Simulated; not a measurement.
The system is TlCl.

```
Tl Cl
1.0
     3.83400    0.00000    0.00000
     0.00000    3.83400    0.00000
     0.00000    0.00000    3.83400
Tl Cl
1 1
Direct
  0.00000 0.00000 0.00000
  0.50000 0.50000 0.50000
```

Base run:

- Program: an electronic-structure code
- Functional: PBE
- Potentials or basis: all-electron LAPW, scalar-relativistic
- Cutoff: 127 eV (chosen from the basis error)
- Basis error allowed: 0.003 eV/atom
- k mesh: 4 × 4 × 4
- Occupations: fermi-dirac, width 0.06 eV
- Spin: no spin polarisation

Its results: band gap on the k mesh 2.07 eV, direct; pressure 1.4 GPa.

Problem. The run is repeated on the same cell with these changes: k mesh from 4 × 4 × 4 to 5 × 5 × 5; occupations from fermi-dirac, width 0.06 eV to fermi-dirac, width 0.02 eV. What comes out?

Solution. Band gap on the k mesh 2.91 eV, direct; pressure 1.3 GPa.

Caveats: spin-orbit coupling is left out, which as a rule narrows the gap of such compounds by several tenths of an eV; an odd mesh through Γ misses points on the zone boundary, where band edges often lie (some runs).

Two timed runs behind this (PBE single point; inputs of 2 atoms) took 2.7 s of wall time each, on one thread of Arm Neoverse V1. Launch command: `dft run input.yaml --threads 1 --pin off --max-ram 3072MiB --backend cpu --events-out ev --progress --plain --runs-dir out`. The hosts were shared with other jobs. The program was a development build.
